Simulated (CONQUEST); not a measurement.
Runs of CONQUEST 1.3 on TaRu. It takes space group Pm-3m (No. 221, cubic). The conventional cell has a = 3.187 Å, b = 3.187 Å, c = 3.187 Å, α = 90.00°, β = 90.00°, γ = 90.00°. Ta (site symmetry m-3m) has 8 Ru at 2.76 Å as nearest neighbours. Ru (site symmetry m-3m) has 8 Ta at 2.76 Å as nearest neighbours. 

| task | level | potentials or basis | spin | cell | k mesh | smearing | other keys | gap on the mesh (eV) | pressure (GPa) |
| --- | --- | --- | --- | --- | --- | --- | --- | --- | --- |
| single point | SOGGA | PseudoDojo NC PBEsol, SZP, grid cutoff 200 Ha | off | as given | 8 × 8 × 8 | methfessel-paxton of order 1 0.1 eV | SC.LateStageReset = 10 | none | -5.0 |
| density of states | PBEsol | PseudoDojo NC PBEsol, SZ, grid cutoff 80 Ha | off | atoms moved at random, drawn with an rms of 0.15 Å | 7 × 7 × 7 | fermi-dirac 0.027 eV | - | none | - |
| single point | BP86 | PseudoDojo NC PBE, DZP, grid cutoff 120 Ha | collinear, ferromagnetic start | as given | 6 × 6 × 6 | fermi-dirac 0.1 eV | - | none | -0.3 |
| single point | OLYP | PseudoDojo NC LDA, SZ, grid cutoff 250 Ha | off | volume scaled by 1.15 | 8 × 8 × 8 | methfessel-paxton of order 1 0.2 eV | SC.LinearMixingFactor = 0.1 | none | (a) |

Fill in the values left out.

(a) -29.2.

Caveats: the basis of atomic orbitals isn't converged, which shifts pressures, moduli and gaps; the potentials were made for another functional, which shifts forces and pressure (some runs); the atomic basis is small (some runs).

A k mesh can miss the band edges, and the runs leave out spin-orbit coupling on Ru, Ta.

A gap of «none» marks a metal or a gap under the smearing width.

Runs at the PBE level aren't shown here.

Cost: 4 timed runs behind this took 18 s to 1.9 min of wall time each, on one thread of AMD EPYC 9R45 (Zen 5). For example: OLYP single point, 39 s; SOGGA single point, 63 s; BP86 single point, 1.9 min. Launch command of the longest: `Conquest`. The times give a sense of scale, and aren't a controlled comparison. The hosts were shared, so the times are rough.
